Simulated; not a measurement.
**A sublattice moved along a line in PbS**

Method: DFT LDA, scalar-relativistic, plane waves, PAW. The runs took a 420 eV cutoff, a Γ-centred 14×14×14 mesh and Gaussian smearing (0.15 eV). Spin–orbit coupling is left out, which can shift energies with elements as heavy as these. No spin polarisation. Energies are free energies at this smearing, counted from the undisturbed cell; pressure is positive in compression.

Reference structure (as given, not relaxed at this level; it stands at -5.2 GPa; this CsCl-type form isn't the usual structure):

```
Pb S
1.0
     3.65366    0.00000    0.00000
     0.00000    3.65366    0.00000
     0.00000    0.00000    3.65366
Pb S
1 1
Direct
  0.00000 0.00000 0.00000
  0.50000 0.50000 0.50000
```

Every S atom is moved by x along the Cartesian unit vector (0.000, 0.000, 1.000); the cell and all other atoms stay fixed. The cell is metallic on the mesh throughout.

Over the sampled range (-0.5000 to 0.3750), is the undisturbed cell the lowest point?

No: the energy is lower at x (Å) = -0.5000, -89.0 in ΔE (meV/cell).

The scan:

```tsv
x (Å)	ΔE (meV/cell)
-0.5000	-89.0
-0.2500	-38.9
0.0000	0.0
0.3750	-71.2
```

Run times: 4 of the runs behind this (LDA single point; inputs of 2 atoms) took 5.4 to 24 s of wall time each, on one thread (processor not recorded). Launch command: `dft run input.yaml --threads 1 --pin off --max-ram 1228MiB --backend cpu --events-out ev --progress --plain --runs-dir out`. The program was a development build.
